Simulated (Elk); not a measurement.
# PbO (Litharge) (P4/nmm) in Elk: reference runs

Reference runs on PbO (Litharge): the cell as given and a disturbed copy.

All numbers are computed with Elk 11.2.3 (patched build); they aren't measurements. Logs are shortened: lines on timing, memory, paths and dates and some standing lists are left out, and cuts for length are marked.

**1. The crystal as given**

It takes space group P4/nmm (No. 129, tetragonal). Conventional cell: a = 3.990 Å, b = 3.990 Å, c = 5.010 Å, α = 90.00°, β = 90.00°, γ = 90.00°. Pb (site symmetry 4mm) has 4 O at 2.33 Å as nearest neighbours. O (site symmetry -4m2) has 4 Pb at 2.33 Å as nearest neighbours.

**2. Single point, PBEsol**

The input, elk.in:

```
tasks
  0
  33
  43
  53

xctype
  22

rgkmax
  10.0

gmaxvr
  20.0

lmaxapw
  10

lmaxo
  10

nrmtscf
  1.5

nxlo
  2

lorbcnd
  .true.

nempty
  8

epspot
  1e-06

epsengy
  1e-05

maxscl
  120

stype
  3

swidth
  0.001837466

tforce
  .true.

plot3d
  0 0 0
  1 0 0
  0 1 0
  0 0 1
  20 20 26

tshift
  .false.

sppath
  './'

avec
  7.54000723726 0.00000000000 0.00000000000
  0.00000000000 7.54000723726 0.00000000000
  0.00000000000 0.00000000000 9.46752788438

atoms
  2
  'Pb.in'
  2
  0.5000000000 0.0000000000 0.7600000000   0.000 0.000 0.000
  0.0000000000 0.5000000000 0.2400000000   0.000 0.000 0.000
  'O.in'
  2
  0.5000000000 0.5000000000 0.0000000000   0.000 0.000 0.000
  0.0000000000 0.0000000000 0.0000000000   0.000 0.000 0.000

ngridk
  7 7 6
```

The input, Pb.in:

```
 'Pb'                                       : spsymb
 'lead'                                     : spname
  -82.0000                                  : spzn
   377702.4943                              : spmass
  0.220863E-06    2.5000    53.2955    700    : rminsp, rmt, rmaxsp, nrmt
  24                                        : nstsp
   1   0   1   2.00000  T                   : nsp, lsp, ksp, occsp, spcore
   2   0   1   2.00000  T
   2   1   1   2.00000  T
   2   1   2   4.00000  T
   3   0   1   2.00000  T
   3   1   1   2.00000  T
   3   1   2   4.00000  T
   3   2   2   4.00000  T
   3   2   3   6.00000  T
   4   0   1   2.00000  T
   4   1   1   2.00000  T
   4   1   2   4.00000  T
   4   2   2   4.00000  T
   4   2   3   6.00000  T
   4   3   3   6.00000  T
   4   3   4   8.00000  T
   5   0   1   2.00000  T
   5   1   1   2.00000  T
   5   1   2   4.00000  T
   5   2   2   4.00000  F
   5   2   3   6.00000  F
   6   0   1   2.00000  F
   6   1   1   1.00000  F
   6   1   2   1.00000  F
   1                                        : apword
    0.1500   0  F                           : apwe0, apwdm, apwve
   0                                        : nlx
   5                                        : nlorb
   0   2                                    : lorbl, lorbord
    0.1500   0  F                           : lorbe0, lorbdm, lorbve
    0.1500   1  F
   1   2                                    : lorbl, lorbord
    0.1500   0  F                           : lorbe0, lorbdm, lorbve
    0.1500   1  F
   2   2                                    : lorbl, lorbord
    0.1500   0  F                           : lorbe0, lorbdm, lorbve
    0.1500   1  F
   2   2                                    : lorbl, lorbord
    0.1500   0  F                           : lorbe0, lorbdm, lorbve
   -0.7322   0  T
   0   2                                    : lorbl, lorbord
    0.1500   0  F                           : lorbe0, lorbdm, lorbve
   -0.4439   0  T
```

The input, O.in:

```
 'O'                                        : spsymb
 'oxygen'                                   : spname
  -8.00000                                  : spzn
   29165.12205                              : spmass
  0.707107E-06    1.6100    30.4661    300    : rminsp, rmt, rmaxsp, nrmt
   4                                        : nstsp
   1   0   1   2.00000  T                   : nsp, lsp, ksp, occsp, spcore
   2   0   1   2.00000  F
   2   1   1   2.00000  F
   2   1   2   2.00000  F
   1                                        : apword
    0.1500   0  F                           : apwe0, apwdm, apwve
   0                                        : nlx
   3                                        : nlorb
   0   2                                    : lorbl, lorbord
    0.1500   0  F                           : lorbe0, lorbdm, lorbve
    0.1500   1  F
   1   2                                    : lorbl, lorbord
    0.1500   0  F                           : lorbe0, lorbdm, lorbve
    0.1500   1  F
   0   2                                    : lorbl, lorbord
    0.1500   0  F                           : lorbe0, lorbdm, lorbve
   -0.8727   0  T
```

Potentials or basis: APW+lo converged.

Run with:

```bash
> OMP_NUM_THREADS=4 elk
```

INFO.OUT:

```text
┌─────────────────────────┐
│ Elk code version 11.2.3 │
└─────────────────────────┘

All units are atomic (Hartree, Bohr, etc.)

┌─────────────────────────────────────────────────┐
│ Ground-state run starting from atomic densities │
└─────────────────────────────────────────────────┘

Lattice vectors :
   7.540007237       0.000000000       0.000000000
   0.000000000       7.540007237       0.000000000
   0.000000000       0.000000000       9.467527884

Reciprocal lattice vectors :
  0.8333129014       0.000000000       0.000000000
   0.000000000      0.8333129014       0.000000000
   0.000000000       0.000000000      0.6636563825

Unit cell volume      :    538.2451415
Brillouin zone volume :   0.4608498885

Muffin-tin inner radius fraction :   0.1000000000E-01

Nuclei treated as point charges

Species : 1 (Pb)
 parameters loaded from : Pb.in
 name : lead
 nuclear charge    :   -82.00000000
 electronic charge :    82.00000000
 atomic mass :    377702.4943
 muffin-tin radius :    2.500000000
 number of radial points in muffin-tin :   1049
 inner part over the whole radius :   0.9985215354E-02
 number on inner part of muffin-tin    :    759
 approximate nuclear radius :   0.1047603524E-03
 number of mesh points to nuclear radius :    414
 atomic positions (lattice), magnetic fields (Cartesian) :
  1 :   0.50000000  0.00000000 -0.24000000    0.00000000  0.00000000  0.00000000
  2 :   0.00000000  0.50000000  0.24000000    0.00000000  0.00000000  0.00000000

Species : 2 (O)
 parameters loaded from : O.in
 name : oxygen
 nuclear charge    :   -8.000000000
 electronic charge :    8.000000000
 atomic mass :    29165.12205
 muffin-tin radius :    1.610000000
 number of radial points in muffin-tin :    449
 inner part over the whole radius :   0.9715599584E-02
 number on inner part of muffin-tin    :    311
 approximate nuclear radius :   0.5115538663E-04
 number of mesh points to nuclear radius :    141
 atomic positions (lattice), magnetic fields (Cartesian) :
  1 :   0.50000000  0.50000000  0.00000000    0.00000000  0.00000000  0.00000000
  2 :   0.00000000  0.00000000  0.00000000    0.00000000  0.00000000  0.00000000

Total number of atoms per unit cell :    4
Total muffin-tin volume :    165.8616910
 ratio of muffin-tin to unit cell volume :   0.3081526952

Spin treatment :
 spin-unpolarised

Number of Bravais lattice symmetries :   16
Number of crystal symmetries         :   16
Crystal has no inversion symmetry
Complex Hermitian eigensolver will be used

k-point grid :      7     7     6
k-point offset :    0.000000000       0.000000000       0.000000000
k-point set is reduced with full crystal symmetry group
Total number of k-points :       40

Muffin-tin radius times maximum |G+k| :    10.00000000
 using average radius
Maximum |G+k| for APW functions       :    4.866180049
Maximum (1/2)|G+k|²                   :    11.83985413
Maximum |G| for potential and density :    20.00000000
Constant for pseudocharge density :   13
 order of it for each species :   20  20
 order of it for pair densities of each species (exact exchange by exxq0 0: 24) :   20  12
Radial integration step length :    1

G-vector grid sizes :     49    49    63
Number of G-vectors :    72685

Maximum angular momentum used for
 APW functions            :   10
 outer part of muffin-tin :   10
 inner part of muffin-tin :    2

Total nuclear charge    :   -180.0000000
Total core charge       :    140.0000000
Total valence charge    :    40.00000000
Total excess charge     :    0.000000000
Total electronic charge :    180.0000000

Effective Wigner radius, rₛ :   0.8937299968

Number of empty states         :     32
Total number of valence states :     53
Total number of core states    :    140

Conduction state local-orbitals added automatically
Third-order local-orbitals added for an l without core states : F
Total number of local-orbitals :    580

Exchange-correlation functional :     22     0     0
 PBEsol, Phys. Rev. Lett. 100, 136406 (2008)
 gradient requirement :    1
 generalised gradient approximation (GGA)

Smearing type :    3
[... 16 lines left out ...]

Energies :
 Fermi                       :     0.42957162578679E-01
 sum of occupied eigenvalues :     -25974.807846375
 electron kinetic            :      48871.766482522
 core electron kinetic       :      48578.320775299
 Coulomb                     :     -90082.428414241
 Coulomb potential           :     -73797.291201157
 nuclear-nuclear             :     -3125.6746781620
 electron-nuclear            :     -100158.30173853
 Madelung                    :     -53183.782813663
 xc potential                :     -1049.2831277396
 exchange                    :     -774.60306331587
 correlation                 :     -11.949703540893
 electron entropic           :    -0.39607214728534E-11
 total energy                :     -41997.214698576

Density of states at Fermi energy :   0.5443555788E-07
 (states/Hartree/unit cell)

Estimated indirect band gap :   0.1118251148
 from k-point 1 to k-point 10
Estimated direct band gap   :   0.1380577642
 at k-point 1

Charges :
 core                        :    140.0000000
 valence                     :    40.00000000
 interstitial                :    5.749650249
 muffin-tins (core leakage)
  species : 1 (Pb)
   atom 1                    :    79.35680541     (  0.5093982748E-02)
   atom 2                    :    79.35680541     (  0.5093982748E-02)
  species : 2 (O)
   atom 1                    :    7.768369469     ( -0.8312874642E-06)
   atom 2                    :    7.768369469     ( -0.8312874642E-06)
 total in muffin-tins        :    174.2503498
 total calculated charge     :    179.9898278
 total charge                :    180.0000000
 error                       :   0.1017220840E-01

┌─────────────────┐
│ Loop number : 2 │
└─────────────────┘

Energies :
 Fermi                       :     0.45877571366203E-01
 sum of occupied eigenvalues :     -25974.677585146
 electron kinetic            :      48871.693750969
 core electron kinetic       :      48578.246704616
 Coulomb                     :     -90082.444735323
 Coulomb potential           :     -73797.139306427
 nuclear-nuclear             :     -3125.6746781620
 electron-nuclear            :     -100158.48517298
 Madelung                    :     -53183.875082110
 xc potential                :     -1049.2320296880
 exchange                    :     -774.58342228819
 correlation                 :     -11.949818140188
 electron entropic           :    -0.39592240652037E-11
 total energy                :     -41997.284224783

Density of states at Fermi energy :   0.5443482147E-07
 (states/Hartree/unit cell)

Estimated indirect band gap :   0.1099892582
 from k-point 1 to k-point 10
Estimated direct band gap   :   0.1367591716
 at k-point 1

Charges :
 core                        :    140.0000000
 valence                     :    40.00000000
 interstitial                :    5.775378128
 muffin-tins (core leakage)
  species : 1 (Pb)
   atom 1                    :    79.36277771     (  0.5088988669E-02)
   atom 2                    :    79.36277771     (  0.5088988669E-02)
  species : 2 (O)
   atom 1                    :    7.749533223     ( -0.8311123612E-06)
   atom 2                    :    7.749533223     ( -0.8311123612E-06)
 total in muffin-tins        :    174.2246219
 total calculated charge     :    179.9898377
 total charge                :    180.0000000
 error                       :   0.1016230227E-01

RMS change in Kohn-Sham potential (target) :   0.7091441710     (  0.1000000000E-05)
Absolute change in total energy (target)   :   0.6952620626E-01 (  0.1000000000E-04)

[... 15 loops left out; their totals and residuals stand in TOTENERGY.OUT and RMSDVS.OUT ...]

┌──────────────────┐
│ Loop number : 18 │
└──────────────────┘

Energies :
 Fermi                       :     0.22671135251587
 sum of occupied eigenvalues :     -25953.780412841
 electron kinetic            :      48871.927887153
 core electron kinetic       :      48578.349636719
 Coulomb                     :     -90082.148301541
 Coulomb potential           :     -73790.571075961
 nuclear-nuclear             :     -3125.6746781620
 electron-nuclear            :     -100164.72607542
 Madelung                    :     -53186.862763560
 xc potential                :     -1035.1372240328
 exchange                    :     -773.98572392395
 correlation                 :     -11.957048185579
 electron entropic           :    -0.26161900810824E-08
 total energy                :     -41996.163186500

Density of states at Fermi energy :   0.5140059278E-04
 (states/Hartree/unit cell)

Estimated indirect band gap :   0.5014589188E-01
 from k-point 1 to k-point 10
Estimated direct band gap   :   0.8460128617E-01
 at k-point 11

Charges :
 core                        :    140.0000000
 valence                     :    40.00000000
 interstitial                :    6.556720883
 muffin-tins (core leakage)
  species : 1 (Pb)
   atom 1                    :    79.60841870     (  0.4878865167E-02)
   atom 2                    :    79.60841870     (  0.4878865167E-02)
  species : 2 (O)
   atom 1                    :    7.113220855     ( -0.8287404785E-06)
   atom 2                    :    7.113220855     ( -0.8287404785E-06)
 total in muffin-tins        :    173.4432791
 total calculated charge     :    179.9902545
 total charge                :    180.0000000
 error                       :   0.9745500806E-02

RMS change in Kohn-Sham potential (target) :   0.6279040402E-08 (  0.1000000000E-05)
Absolute change in total energy (target)   :   0.4985027772E-05 (  0.1000000000E-04)

Convergence targets achieved

┌──────────────────┐
│ Loop number : 19 │
└──────────────────┘

Energies :
 Fermi                       :     0.22671135412357
 sum of occupied eigenvalues :     -25953.780412673
 electron kinetic            :      48871.927887529
 core electron kinetic       :      48578.349637122
 Coulomb                     :     -90082.148301792
 Coulomb potential           :     -73790.571076115
 nuclear-nuclear             :     -3125.6746781620
 electron-nuclear            :     -100164.72607573
 Madelung                    :     -53186.862763735
 xc potential                :     -1035.1372240876
 exchange                    :     -773.98572392848
 correlation                 :     -11.957048185463
 electron entropic           :    -0.26161902328850E-08
 total energy                :     -41996.163186380

Density of states at Fermi energy :   0.5140059601E-04
 (states/Hartree/unit cell)

Estimated indirect band gap :   0.5014589152E-01
 from k-point 1 to k-point 10
Estimated direct band gap   :   0.8460128526E-01
 at k-point 11

Charges :
 core                        :    140.0000000
 valence                     :    40.00000000
 interstitial                :    6.556720876
 muffin-tins (core leakage)
  species : 1 (Pb)
   atom 1                    :    79.60841871     (  0.4878865181E-02)
   atom 2                    :    79.60841871     (  0.4878865181E-02)
  species : 2 (O)
   atom 1                    :    7.113220856     ( -0.8287402942E-06)
   atom 2                    :    7.113220856     ( -0.8287402942E-06)
 total in muffin-tins        :    173.4432791
 total calculated charge     :    179.9902545
 total charge                :    180.0000000
 error                       :   0.9745500834E-02

┌──────────────────────────────┐
│ Self-consistent loop stopped │
└──────────────────────────────┘

Warning : core states of species 1 leak from the muffin-tin :   0.4878865181E-02

Wrote STATE.OUT

Warning : forces can be off the total's slope at a low rgkmax or by a GGA

Forces :
 species :    1 (Pb)
  atom :    1
   Hellmann-Feynman          :    -0.00000000    0.00000000   -0.49602755
   IBS                       :     0.00000000   -0.00000000    0.50187818
   total force               :     0.00000000    0.00000000    0.00585063
   total magnitude           :     0.00585063
  atom :    2
   Hellmann-Feynman          :     0.00000000   -0.00000000    0.49602755
   IBS                       :    -0.00000000    0.00000000   -0.50187818
   total force               :     0.00000000    0.00000000   -0.00585063
   total magnitude           :     0.00585063
 species :    2 (O)
  atom :    1
   Hellmann-Feynman          :     0.00000000    0.00000000    0.00000000
   IBS                       :    -0.00000000   -0.00000000   -0.00000000
   total force               :     0.00000000    0.00000000    0.00000000
   total magnitude           :     0.00000000
  atom :    2
   Hellmann-Feynman          :     0.00000000   -0.00000000   -0.00000000
   IBS                       :    -0.00000000    0.00000000    0.00000000
   total force               :     0.00000000    0.00000000    0.00000000
   total magnitude           :     0.00000000
```

Run time: 15 min. Hardware: 4 threads of Arm Neoverse V2, shared host; peak memory 0.9 GiB.

What came out:

| Quantity | Value |
| --- | --- |
| Free energy | -1142773.8173 eV |
| Largest force | 0.301 eV/Å |
| Band gap on the k mesh | 1.36 eV, indirect (least direct gap 2.30 eV) |

Forces on the atoms (eV/Å):
```
Pb   0.000  0.000  0.301
Pb   0.000  0.000 -0.301
O    0.000  0.000  0.000
O    0.000  0.000  0.000
```

Caveat: spin-orbit coupling is left out, which as a rule narrows the gap of such compounds by several tenths of an eV; an odd mesh through Γ misses points on the zone boundary, where band edges often lie; forces at this basis size can be off by some per cent; some core charge leaks from the spheres.

[end of part 1 of 2]
